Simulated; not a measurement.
# EuS (Fm-3m): further runs, part 2 of 2

Earlier steps stand in the parts before.

## (3) Single point, HSE06, collinear spin, ferromagnetic start, 24.84 Å³/atom (volume scaled by 0.94)

The input, input:

```
crystal:
  lattice:
    - [0.0, 2.9176972248, 2.9176972248]
    - [2.9176972248, 0.0, 2.9176972248]
    - [2.9176972248, 2.9176972248, 0.0]
  atoms:
    - { symbol: Eu, position: [0.0, 0.0, 0.0], spin: 7.0 }
    - { symbol: S, position: [0.5, 0.5, 0.5] }
hamiltonian:
  xc: hse06
  pseudopotentials: { kind: paw }
magnetization:
  spin_polarized: true
kpoints:
  mp_grid: { grid: [6, 6, 6] }
scf:
  occupations: { method: fermi_dirac, width: 0.05 }
output:
  forces: true
  stress: true
  eigenvalues: true
```

Potentials or basis: built-in PAW.

Output:

```text
Warning: output.stress: scf.convergence.dr2_threshold = 1e-7 eV (the SCF's general default) is looser than the 2e-10 eV advised for a printed stress (1e-10 eV for each atom of the cell: 2). What an SCF threshold leaves in a stress goes as its square root, and in the free energy as the threshold itself, and one threshold admits the most on a small cell: of the crystals measured, under no hybrid functional and no lock of the moments, on runs that ended without the residual-converged pass, on stresses that held no estimate of that error, the worst erred by over 100 MPa in a component at 1e-7 eV an atom and by under 5 at 1e-10. Set scf.convergence.dr2_threshold to 2e-10 eV or tighter. The threshold is an SCF's pass mark: one that does not reach it within its budget of iterations ends unconverged, or closes short of it on a stop that the run arms, and scf.convergence.dr2_threshold's page says what that costs each kind of run
Warning: output.stress: scf.exx.energy_threshold = 1e-6 eV is looser than the 2e-8 eV advised for a stress under a hybrid functional (1e-8 eV for each atom of the cell: 2). Every SCF of the exchange loop can meet its threshold on dr2 while the loop round them stops early: no threshold on dr2 bounds what that leaves in the stress. Set scf.exx.energy_threshold to 2e-8 eV or tighter. The threshold is the loop's pass mark: a loop that does not reach it within its budget of cycles ends unconverged, and scf.exx.energy_threshold's page has the law
GPUs: using 1 of 1 available (devices: 1).
Engine: dft, x86_64-unknown-linux-gnu
[... 152 lines left out ...]
--- Band table (eV; the first three rows and the last of 32) ---
  k-point 0 ↑: bands = ["-32.4670", "-10.0869", "-10.0869", "-10.0869", "-4.3202", "7.4598", "7.4598", "7.4598", "9.3473", "9.5310", "9.5310", "9.5310", "10.1333", "10.1333", "10.1333", "12.7094", "12.7094", "12.7094", "12.8498"]
  k-point 1 ↑: bands = ["-32.4614", "-10.2395", "-10.0941", "-10.0941", "-4.0267", "6.6380", "7.1644", "7.1644", "9.3569", "9.4853", "9.4853", "9.5317", "9.7820", "9.8317", "9.8317", "12.8765", "13.2771", "13.2771", "14.1841"]
  k-point 2 ↑: bands = ["-32.4502", "-10.5153", "-10.1083", "-10.1083", "-3.4369", "5.2861", "6.6219", "6.6219", "9.3706", "9.4112", "9.4112", "9.5330", "9.5620", "9.5655", "9.5655", "13.5609", "14.6704", "14.6704", "15.9195"]
  k-point 15 ↓: bands = ["-29.0826", "-7.9462", "-7.8368", "-7.7962", "-3.6178", "6.5134", "6.6674", "7.0353", "12.5378", "15.5778", "16.2455", "17.3280", "18.4856", "18.6295", "19.3432", "19.6235", "19.9896", "20.0525", "20.0822"]
```

Wall time 45 s (1 × NVIDIA H100 80GB HBM3 with 2 threads of AMD EPYC 7R13 (Zen 3), shared host); peak memory 2.4 GiB.

What came out:

- Free energy: -9675.9325 eV
- Pressure: 4.0 GPa
- Band gap on the k mesh: 0.31 eV, indirect (least direct gap 0.59 eV)
- Net moment: 7.00 μB per cell
- Absolute moment: 7.13 μB per cell
- Site moments: Eu +6.86; S -0.06 μB

Caveat: the magnetic or orbital state may not be the lowest; spin-orbit coupling is left out, which moves the levels of the heavy elements; a cell with one magnetic atom can't hold antiferromagnetic order, which such compounds often take; the PAW data sets come from PBE, with cores solved anew for the run's functional, which leaves a small shift of forces and pressure; the thresholds are loose for stress.

## (4) Single point, HSE06, collinear spin, ferromagnetic start, 25.37 Å³/atom (volume scaled by 0.96)

Edit input of step 3 so:

```diff
@@ -2,5 +2,5 @@
   lattice:
-    - [0.0, 2.9176972248, 2.9176972248]
-    - [2.9176972248, 0.0, 2.9176972248]
-    - [2.9176972248, 2.9176972248, 0.0]
+    - [0.0, 2.9382450654, 2.9382450654]
+    - [2.9382450654, 0.0, 2.9382450654]
+    - [2.9382450654, 2.9382450654, 0.0]
   atoms:
@@ -21 +21,5 @@
   eigenvalues: true
+  write_density: true
+  write_potential: true
+  elf: true
+  volumetric_format: npy
```

It took 46 s on 1 × NVIDIA H100 80GB HBM3 with 2 threads of AMD EPYC 7R13 (Zen 3), shared host; peak memory 2.4 GiB.

The run converged. Its results:

* Free energy: -9675.9545 eV
* Pressure: 2.7 GPa
* Band gap on the k mesh: 0.45 eV, indirect (least direct gap 0.71 eV)
* Net moment: 7.00 μB per cell
* Absolute moment: 7.13 μB per cell
* Site moments: Eu +6.87; S -0.06 μB

Caveat: the magnetic or orbital state may not be the lowest; spin-orbit coupling is left out, which moves the levels of the heavy elements; a cell with one magnetic atom can't hold antiferromagnetic order, which such compounds often take; the PAW data sets come from PBE, with cores solved anew for the run's functional, which leaves a small shift of forces and pressure; the thresholds are loose for stress.

## (5) Single point, HSE06, collinear spin, ferromagnetic start, 25.90 Å³/atom (volume scaled by 0.98)

Edit input of step 4 so:

```diff
@@ -2,5 +2,5 @@
   lattice:
-    - [0.0, 2.9382450654, 2.9382450654]
-    - [2.9382450654, 0.0, 2.9382450654]
-    - [2.9382450654, 2.9382450654, 0.0]
+    - [0.0, 2.9585094648, 2.9585094648]
+    - [2.9585094648, 0.0, 2.9585094648]
+    - [2.9585094648, 2.9585094648, 0.0]
   atoms:
```

Run time: 43 s. Hardware: 1 × NVIDIA H100 80GB HBM3 with 2 threads of AMD EPYC 7R13 (Zen 3), shared host; peak memory 2.5 GiB.

The run converged. Its results:

* Free energy: -9675.9682 eV
* Pressure: 1.5 GPa
* Band gap on the k mesh: 0.57 eV, indirect (least direct gap 0.83 eV)
* Net moment: 7.00 μB per cell
* Absolute moment: 7.12 μB per cell
* Site moments: Eu +6.88; S -0.06 μB

Caveat: the magnetic or orbital state may not be the lowest; spin-orbit coupling is left out, which moves the levels of the heavy elements; a cell with one magnetic atom can't hold antiferromagnetic order, which such compounds often take; the PAW data sets come from PBE, with cores solved anew for the run's functional, which leaves a small shift of forces and pressure; the thresholds are loose for stress.

## (6) Single point, HSE06, collinear spin, ferromagnetic start, 26.42 Å³/atom

Edit input of step 5 so:

```diff
@@ -2,5 +2,5 @@
   lattice:
-    - [0.0, 2.9585094648, 2.9585094648]
-    - [2.9585094648, 0.0, 2.9585094648]
-    - [2.9585094648, 2.9585094648, 0.0]
+    - [0.0, 2.9785, 2.9785]
+    - [2.9785, 0.0, 2.9785]
+    - [2.9785, 2.9785, 0.0]
   atoms:
@@ -21,5 +21 @@
   eigenvalues: true
-  write_density: true
-  write_potential: true
-  elf: true
-  volumetric_format: npy
```

Potentials or basis: built-in PAW.

Wall time 46 s (1 × NVIDIA H100 80GB HBM3 with 2 threads of AMD EPYC 7R13 (Zen 3), shared host); peak memory 2.5 GiB.

Results (log left out):

- Free energy: -9675.9744 eV
- Pressure: 0.4 GPa
- Band gap on the k mesh: 0.70 eV, indirect (least direct gap 0.95 eV)
- Net moment: 7.00 μB per cell
- Absolute moment: 7.12 μB per cell
- Site moments: Eu +6.89; S -0.06 μB

Caveat: the magnetic or orbital state may not be the lowest; spin-orbit coupling is left out, which moves the levels of the heavy elements; a cell with one magnetic atom can't hold antiferromagnetic order, which such compounds often take; the PAW data sets come from PBE, with cores solved anew for the run's functional, which leaves a small shift of forces and pressure; the thresholds are loose for stress.

## (7) Single point, HSE06, collinear spin, ferromagnetic start, 26.95 Å³/atom (volume scaled by 1.02)

Edit input of step 6 so:

```diff
@@ -2,5 +2,5 @@
   lattice:
-    - [0.0, 2.9785, 2.9785]
-    - [2.9785, 0.0, 2.9785]
-    - [2.9785, 2.9785, 0.0]
+    - [0.0, 2.9982257404, 2.9982257404]
+    - [2.9982257404, 0.0, 2.9982257404]
+    - [2.9982257404, 2.9982257404, 0.0]
   atoms:
@@ -21 +21,5 @@
   eigenvalues: true
+  write_density: true
+  write_potential: true
+  elf: true
+  volumetric_format: npy
```

It took 50 s on 1 × NVIDIA H100 80GB HBM3 with 2 threads of AMD EPYC 7R13 (Zen 3), shared host; peak memory 2.5 GiB.

It converged, with:

```
Free energy            : -9675.9736 eV
Pressure               : -0.6 GPa
Band gap on the k mesh : 0.82 eV, indirect (least direct gap 1.06 eV)
Net moment             : 7.00 μB per cell
Absolute moment        : 7.12 μB per cell
Site moments           : Eu +6.90; S -0.06 μB
```

Caveat: the magnetic or orbital state may not be the lowest; spin-orbit coupling is left out, which moves the levels of the heavy elements; a cell with one magnetic atom can't hold antiferromagnetic order, which such compounds often take; the PAW data sets come from PBE, with cores solved anew for the run's functional, which leaves a small shift of forces and pressure; the thresholds are loose for stress.

## (8) Single point, HSE06, collinear spin, ferromagnetic start, 27.48 Å³/atom (volume scaled by 1.04)

The input, input:

```
crystal:
  lattice:
    - [0.0, 3.0176952843, 3.0176952843]
    - [3.0176952843, 0.0, 3.0176952843]
    - [3.0176952843, 3.0176952843, 0.0]
  atoms:
    - { symbol: Eu, position: [0.0, 0.0, 0.0], spin: 7.0 }
    - { symbol: S, position: [0.5, 0.5, 0.5] }
hamiltonian:
  xc: hse06
  pseudopotentials: { kind: paw }
magnetization:
  spin_polarized: true
kpoints:
  mp_grid: { grid: [6, 6, 6] }
scf:
  occupations: { method: fermi_dirac, width: 0.05 }
output:
  forces: true
  stress: true
  eigenvalues: true
```

Wall time 41 s (1 × NVIDIA H100 80GB HBM3 with 2 threads of AMD EPYC 7R13 (Zen 3), shared host); peak memory 2.5 GiB.

The run converged. Its results:

* Free energy: -9675.9666 eV
* Pressure: -1.5 GPa
* Band gap on the k mesh: 0.93 eV, indirect (least direct gap 1.16 eV)
* Net moment: 7.00 μB per cell
* Absolute moment: 7.12 μB per cell
* Site moments: Eu +6.90; S -0.06 μB

Caveat: the magnetic or orbital state may not be the lowest; spin-orbit coupling is left out, which moves the levels of the heavy elements; a cell with one magnetic atom can't hold antiferromagnetic order, which such compounds often take; the PAW data sets come from PBE, with cores solved anew for the run's functional, which leaves a small shift of forces and pressure; the thresholds are loose for stress.

## (9) Single point, HSE06, collinear spin, ferromagnetic start, 28.01 Å³/atom (volume scaled by 1.06)

Edit input of step 8 so:

```diff
@@ -2,5 +2,5 @@
   lattice:
-    - [0.0, 3.0176952843, 3.0176952843]
-    - [3.0176952843, 0.0, 3.0176952843]
-    - [3.0176952843, 3.0176952843, 0.0]
+    - [0.0, 3.0369167916, 3.0369167916]
+    - [3.0369167916, 0.0, 3.0369167916]
+    - [3.0369167916, 3.0369167916, 0.0]
   atoms:
```

Potentials or basis: built-in PAW.

It took 45 s on 1 × NVIDIA H100 80GB HBM3 with 2 threads of AMD EPYC 7R13 (Zen 3), shared host; peak memory 2.5 GiB.

Results (log left out):

```yaml
Free_energy: -9675.9538 eV
Pressure: -2.3 GPa
Band_gap_on_the_k_mesh: 1.04 eV, indirect (least direct gap 1.27 eV)
Net_moment: 7.00 μB per cell
Absolute_moment: 7.12 μB per cell
Site_moments: Eu +6.91; S -0.06 μB
```

Caveat: the magnetic or orbital state may not be the lowest; spin-orbit coupling is left out, which moves the levels of the heavy elements; a cell with one magnetic atom can't hold antiferromagnetic order, which such compounds often take; the PAW data sets come from PBE, with cores solved anew for the run's functional, which leaves a small shift of forces and pressure; the thresholds are loose for stress.

## (10) Equation of state, HSE06, collinear spin, ferromagnetic start

This step only gathers the single runs of the series.

What came out:

| Property | Result |
| --- | --- |
| Equilibrium volume | 26.62 Å³/atom |
| Bulk modulus | 51 GPa |
| Pressure derivative of the bulk modulus | 3.8 |

Energy against volume, from the lowest point:
```
volume (Å³/atom)  energy (meV/atom)
          24.838              20.95
          25.367               9.92
          25.895               3.07
          26.424               0.00
          26.952               0.39
          27.481               3.91
          28.009              10.27
```

Caveat: the magnetic or orbital state may not be the lowest; the PAW data sets were made with another functional, which shifts forces and pressure a little; spin-orbit coupling is left out, which moves the levels of the heavy elements.

## (11) Against experiment

Step 10. Measured bulk modulus of EuS: 61.5 GPa (quoted in “Crystal-field mediated electronic transitions of EuS up to 35 GPa”, 2022, pmc:8786971). This calculation gives 51 GPa (-17.5 %). The fit is for a static lattice scaled at fixed shape and fixed fractional positions.
